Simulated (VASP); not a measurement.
# BAs (P1) in VASP: convergence with ENCUT

Aim: find how far ENCUT must go before the results for BAs settle, at PBE. This setting moves, with any that are tied to it; all else stays.

All numbers are computed with VASP 6.6.1; they aren't measurements. Logs are shortened: lines on timing, memory, paths and dates and some standing lists are left out, and cuts for length are marked.

### 1 The cell of the first run

The typed cell holds 2 atoms: a = 3.378 Å, b = 3.378 Å, c = 3.378 Å, α = 60.00°, β = 60.00°, γ = 60.00°.

The cell isn't the ideal one: atoms moved at random, drawn with an rms of 0.02 Å.

### 2 With ENCUT 200 eV

INCAR

```
SYSTEM = BAs
ALGO     = Fast           ! electronic algorithm
EDIFF    = 1E-6           ! SCF threshold, eV
ENCUT    = 200            ! plane-wave cutoff, eV
GGA      = PE             ! functional
ISIF     = 2              ! what is computed and relaxed
ISMEAR   = 0              ! smearing method
LASPH    = .TRUE.         ! aspherical terms in the spheres
LCHARG   = .FALSE.        ! write CHGCAR
LREAL    = .FALSE.        ! projectors in reciprocal space
LWAVE    = .FALSE.        ! write WAVECAR
NBANDS   = 11             ! bands
NELM     = 100            ! most SCF steps
PREC     = Accurate       ! precision mode
SIGMA    = 0.02           ! smearing width, eV
```

KPOINTS

```
k-points
0
G
  7 7 7
  0 0 0
```

POSCAR

```
BAs
1.0
    0.0000000000      2.3885000000      2.3885000000
    2.3885000000      0.0000000000      2.3885000000
    2.3885000000      2.3885000000      0.0000000000
As B
1 1
Direct
    0.7537530000      0.7443340000      0.7520710000
    0.0061660000     -0.0069410000      0.0032180000
```

Potentials or basis: VASP PAW PBE potentials, release 64 (As, B).

The run is started by

```bash
> cat potpaw_PBE.64/As/POTCAR potpaw_PBE.64/B/POTCAR > POTCAR
> mpirun -np 1 vasp_std > vasp.out
```

Wall time 6.6 s (1 thread of Intel Xeon Platinum 8375C at 2.90GHz (Ice Lake), shared host); peak memory 0.11 GiB.

Results:

- Free energy: -11.1895 eV
- Largest force: 0.151 eV/Å
- Band gap on the k mesh: 1.08 eV, indirect (least direct gap 3.15 eV)

### 3 With ENCUT 250 eV

INCAR: that of step 2 with these lines changed.

```diff
@@ -3,3 +3,3 @@
 EDIFF    = 1E-6           ! SCF threshold, eV
-ENCUT    = 200            ! plane-wave cutoff, eV
+ENCUT    = 250            ! plane-wave cutoff, eV
 GGA      = PE             ! functional
```

KPOINTS is that of step 2.

POSCAR is that of step 2.

Potentials or basis: VASP PAW PBE potentials, release 64 (As, B).

The run is started by

```bash
> cat potpaw_PBE.64/As/POTCAR potpaw_PBE.64/B/POTCAR > POTCAR
> mpirun -np 1 vasp_std > vasp.out
```

Run time: 17 s. Hardware: 1 thread of Intel Xeon Platinum 8375C at 2.90GHz (Ice Lake), shared host; peak memory 0.12 GiB.

What came out:

* Free energy: -11.3421 eV
* Largest force: 0.150 eV/Å
* Band gap on the k mesh: 1.13 eV, indirect (least direct gap 3.16 eV)

### 4 With ENCUT 300 eV

INCAR: that of step 3 with these lines changed.

```diff
@@ -3,3 +3,3 @@
 EDIFF    = 1E-6           ! SCF threshold, eV
-ENCUT    = 250            ! plane-wave cutoff, eV
+ENCUT    = 300            ! plane-wave cutoff, eV
 GGA      = PE             ! functional
```

KPOINTS is that of step 3.

POSCAR is that of step 3.

The run is started by

```bash
> cat potpaw_PBE.64/As/POTCAR potpaw_PBE.64/B/POTCAR > POTCAR
> mpirun -np 1 vasp_std > vasp.out
```

It took 20 s on 1 thread of Intel Xeon Platinum 8375C at 2.90GHz (Ice Lake), shared host; peak memory 0.13 GiB.

Results:

- Free energy: -11.3876 eV
- Largest force: 0.151 eV/Å
- Band gap on the k mesh: 1.13 eV, indirect (least direct gap 3.16 eV)

### 5 With ENCUT 350 eV

INCAR: that of step 4 with these lines changed.

```diff
@@ -3,3 +3,3 @@
 EDIFF    = 1E-6           ! SCF threshold, eV
-ENCUT    = 300            ! plane-wave cutoff, eV
+ENCUT    = 350            ! plane-wave cutoff, eV
 GGA      = PE             ! functional
```

KPOINTS is that of step 4.

POSCAR is that of step 4.

The run is started by

```bash
> cat potpaw_PBE.64/As/POTCAR potpaw_PBE.64/B/POTCAR > POTCAR
> mpirun -np 1 vasp_std > vasp.out
```

Wall time 25 s (1 thread of Intel Xeon Platinum 8375C at 2.90GHz (Ice Lake), shared host); peak memory 0.15 GiB.

Results:

| Quantity | Value |
| --- | --- |
| Free energy | -11.3971 eV |
| Largest force | 0.151 eV/Å |
| Band gap on the k mesh | 1.13 eV, indirect (least direct gap 3.16 eV) |

### 6 With ENCUT 400 eV

INCAR: that of step 5 with these lines changed.

```diff
@@ -3,3 +3,3 @@
 EDIFF    = 1E-6           ! SCF threshold, eV
-ENCUT    = 350            ! plane-wave cutoff, eV
+ENCUT    = 400            ! plane-wave cutoff, eV
 GGA      = PE             ! functional
```

KPOINTS is that of step 5.

POSCAR is that of step 5.

Potentials or basis: VASP PAW PBE potentials, release 64 (As, B).

The run is started by

```bash
> cat potpaw_PBE.64/As/POTCAR potpaw_PBE.64/B/POTCAR > POTCAR
> mpirun -np 1 vasp_std > vasp.out
```

It took 19 s on 1 thread of Intel Xeon Platinum 8375C at 2.90GHz (Ice Lake), shared host; peak memory 0.16 GiB.

What came out:

| Property | Result |
| --- | --- |
| Free energy | -11.3987 eV |
| Pressure | 3.4 GPa |
| Largest force | 0.151 eV/Å |
| Band gap on the k mesh | 1.13 eV, indirect (least direct gap 3.16 eV) |

### 7 With ENCUT 450 eV

INCAR: that of step 6 with these lines changed.

```diff
@@ -3,3 +3,3 @@
 EDIFF    = 1E-6           ! SCF threshold, eV
-ENCUT    = 400            ! plane-wave cutoff, eV
+ENCUT    = 450            ! plane-wave cutoff, eV
 GGA      = PE             ! functional
```

KPOINTS is that of step 6.

POSCAR is that of step 6.

The run is started by

```bash
> cat potpaw_PBE.64/As/POTCAR potpaw_PBE.64/B/POTCAR > POTCAR
> mpirun -np 1 vasp_std > vasp.out
```

It took 25 s on 1 thread of Intel Xeon Platinum 8375C at 2.90GHz (Ice Lake), shared host; peak memory 0.16 GiB.

What came out:

```yaml
Free_energy: -11.3986 eV
Pressure: 3.5 GPa
Largest_force: 0.151 eV/Å
Band_gap_on_the_k_mesh: 1.13 eV, indirect (least direct gap 3.17 eV)
```

### 8 With ENCUT 500 eV

INCAR: that of step 7 with these lines changed.

```diff
@@ -3,3 +3,3 @@
 EDIFF    = 1E-6           ! SCF threshold, eV
-ENCUT    = 450            ! plane-wave cutoff, eV
+ENCUT    = 500            ! plane-wave cutoff, eV
 GGA      = PE             ! functional
```

KPOINTS is that of step 7.

POSCAR is that of step 7.

The run is started by

```bash
> cat potpaw_PBE.64/As/POTCAR potpaw_PBE.64/B/POTCAR > POTCAR
> mpirun -np 1 vasp_std > vasp.out
```

Run time: 50 s. Hardware: 1 thread of Intel Xeon Platinum 8375C at 2.90GHz (Ice Lake), shared host; peak memory 0.19 GiB.

Results:

- Free energy: -11.3990 eV
- Pressure: 3.4 GPa
- Largest force: 0.151 eV/Å
- Band gap on the k mesh: 1.13 eV, indirect (least direct gap 3.16 eV)

### 9 With ENCUT 600 eV

INCAR: that of step 8 with these lines changed.

```diff
@@ -3,3 +3,3 @@
 EDIFF    = 1E-6           ! SCF threshold, eV
-ENCUT    = 500            ! plane-wave cutoff, eV
+ENCUT    = 600            ! plane-wave cutoff, eV
 GGA      = PE             ! functional
```

KPOINTS is that of step 8.

POSCAR is that of step 8.

Potentials or basis: VASP PAW PBE potentials, release 64 (As, B).

The run is started by

```bash
> cat potpaw_PBE.64/As/POTCAR potpaw_PBE.64/B/POTCAR > POTCAR
> mpirun -np 1 vasp_std > vasp.out
```

Run time: 53 s. Hardware: 1 thread of Intel Xeon Platinum 8375C at 2.90GHz (Ice Lake), shared host; peak memory 0.2 GiB.

Results:

* Free energy: -11.4002 eV
* Pressure: 3.4 GPa
* Largest force: 0.151 eV/Å
* Band gap on the k mesh: 1.13 eV, indirect (least direct gap 3.16 eV)

### 10 With ENCUT 800 eV

INCAR: that of step 9 with these lines changed.

```diff
@@ -3,3 +3,3 @@
 EDIFF    = 1E-6           ! SCF threshold, eV
-ENCUT    = 600            ! plane-wave cutoff, eV
+ENCUT    = 800            ! plane-wave cutoff, eV
 GGA      = PE             ! functional
```

KPOINTS is that of step 9.

POSCAR is that of step 9.

Potentials or basis: VASP PAW PBE potentials, release 64 (As, B).

The run is started by

```bash
> cat potpaw_PBE.64/As/POTCAR potpaw_PBE.64/B/POTCAR > POTCAR
> mpirun -np 1 vasp_std > vasp.out
```

OUTCAR:

```text
SYSTEM = BAs
   EDIFF = 1E-6
   ENCUT = 800
   GGA = PE
   ISIF = 2
   ISMEAR = 0
   LASPH = .TRUE.
   LREAL = .FALSE.
   NELM = 100
   PREC = Accurate

 ion  position               nearest neighbor table
   1  0.754  0.744  0.752-   2 2.06   2 2.07   2 2.07   2 2.07
   2  0.006  0.993  0.003-   1 2.06   1 2.07   1 2.07   1 2.07

  LATTYP: Found a face centered cubic cell.
 ALAT       =     4.7770000000

  Lattice vectors:

 A1 = (   0.0000000000,   2.3885000000,   2.3885000000)
 A2 = (   2.3885000000,   0.0000000000,   2.3885000000)
 A3 = (   2.3885000000,   2.3885000000,   0.0000000000)

Analysis of symmetry for initial positions (statically):
=====================================================================
 Subroutine PRICEL returns:
 Original cell was already a primitive cell.

 Routine SETGRP: Setting up the symmetry group for a
 face centered cubic supercell.

 Subroutine GETGRP returns: Found  1 space group operations
 (whereof  1 operations were pure point group operations)
 out of a pool of 48 trial point group operations.

The static configuration has the point symmetry C_1 .

Analysis of symmetry for dynamics (positions and initial velocities):
=====================================================================
 Subroutine PRICEL returns:
 Original cell was already a primitive cell.

 Routine SETGRP: Setting up the symmetry group for a
 face centered cubic supercell.

 Subroutine GETGRP returns: Found  1 space group operations
 (whereof  1 operations were pure point group operations)
 out of a pool of 48 trial point group operations.

[... 146 lines left out ...]
  free energy    TOTEN  =       -11.40096613 eV

  energy without entropy =      -11.40096613  energy(sigma->0) =      -11.40096613

 E-fermi :   6.3682     XC(G=0): -10.5829

 val. band max:        6.1901984318   @ k =   0.0000   0.0000   0.0000
 cond. band min:       7.3231914000   @ k =   0.4286   0.0000   0.4286
 fundamental gap:      1.1329929682
 Fermi energy:         6.3681932806

 k-point     1 :       0.0000    0.0000    0.0000
  band No.  band energies     occupation
      1      -9.2735      2.00000
      2       6.0643      2.00000
      3       6.1294      2.00000
      4       6.1902      2.00000
      5       9.3552      0.00000
      6       9.4020      0.00000
      7       9.4527      0.00000
      8      10.8154      0.00000
      9      15.7109      0.00000
     10      19.0759      0.00000
     11      19.0760      0.00000
[... 309 lines left out ...]
 k-point    24 :       0.2857    0.2857    0.1429
  band No.  band energies     occupation
      1      -8.0718      2.00000
      2       1.5174      2.00000
      3       3.9323      2.00000
      4       4.0578      2.00000
      5       8.9208      0.00000
      6      11.2538      0.00000
      7      12.3706      0.00000
      8      12.5485      0.00000
      9      16.6551      0.00000
     10      18.9321      0.00000
     11      19.4242      0.00000

 [... further k-points ...]

------------------------ aborting loop because EDIFF is reached ----------------------------------------

  FORCE on cell =-STRESS in cart. coord.  units (eV):
  Direction    XX          YY          ZZ          XY          YZ          ZX
  --------------------------------------------------------------------------------------
  -------------------------------------------------------------------------------------
  Total        0.5883724      0.5872497      0.5882552     -0.0207374      0.0029491     -0.0646397
  in kB       34.5905256     34.5245212     34.5836334     -1.2191561      0.1733800     -3.8001822
  external PRESSURE =      34.5662267 kB  Pullay stress =       0.0000000 kB

 VOLUME and BASIS-vectors are now :
 -----------------------------------------------------------------------------
  energy-cutoff  :      800.00
  volume of cell :       27.25
      direct lattice vectors                 reciprocal lattice vectors
     0.000000000  2.388500000  2.388500000    -0.209336404  0.209336404  0.209336404
     2.388500000  0.000000000  2.388500000     0.209336404 -0.209336404  0.209336404
     2.388500000  2.388500000  0.000000000     0.209336404  0.209336404 -0.209336404

 POSITION                                       TOTAL-FORCE (eV/Angst)
 -----------------------------------------------------------------------------------
      3.57416      3.59666      3.57818        -0.006260      0.143469      0.045985
      2.37961      0.02241      2.38665         0.006260     -0.143469     -0.045985
 -----------------------------------------------------------------------------------
    total drift:                                0.000005     -0.000016      0.000006

  FREE ENERGIE OF THE ION-ELECTRON SYSTEM (eV)
  ---------------------------------------------------
  free  energy   TOTEN  =       -11.4009661335 eV

  energy  without entropy=      -11.4009661335  energy(sigma->0) =      -11.40096613
```

stdout:

```text
POSCAR found type information on POSCAR AsB
 POSCAR found :  2 types and       2 ions
 scaLAPACK will be used
 LDA part: xc-table for (Slater+PW92), standard interpolation
 POSCAR, INCAR and KPOINTS ok, starting setup
 FFT: planning ... GRIDC
 FFT: planning ... GRID_SOFT
 FFT: planning ... GRID
 WAVECAR not read
 entering main loop
```

Wall time 54 s (1 thread of Intel Xeon Platinum 8375C at 2.90GHz (Ice Lake), shared host); peak memory 0.25 GiB.

What came out:

| Property | Result |
| --- | --- |
| Free energy | -11.4010 eV |
| Pressure | 3.5 GPa |
| Largest force | 0.151 eV/Å |
| Band gap on the k mesh | 1.13 eV, indirect (least direct gap 3.17 eV) |

### 11 Result

| ENCUT | energy less the tightest run, at zero smearing (meV/atom) | gap on the mesh (eV) | SCF cycles | CPU time (s) | peak memory (GiB) |
| --- | --- | --- | --- | --- | --- |
| 200 eV | 105.71 | 1.075 | 13 | 6.1 | 0.11 |
| 250 eV | 29.44 | 1.126 | 13 | 16 | 0.12 |
| 300 eV | 6.69 | 1.132 | 13 | 19 | 0.13 |
| 350 eV | 1.93 | 1.132 | 13 | 24 | 0.15 |
| 400 eV | 1.13 | 1.133 | 13 | 19 | 0.16 |
| 450 eV | 1.17 | 1.133 | 13 | 24 | 0.16 |
| 500 eV | 0.99 | 1.133 | 13 | 50 | 0.19 |
| 600 eV | 0.41 | 1.133 | 13 | 52 | 0.2 |
| 800 eV | 0.00 | 1.133 | 13 | 53 | 0.25 |

Against the tightest run, the energy stays within 1 meV/atom from 500 eV on; the gap on the mesh stays within 0.01 eV from 250 eV on. The tightest run that finished is the yardstick and may itself not be fully converged.

Caveats: an odd mesh through Γ misses points on the zone boundary, where band edges often lie.
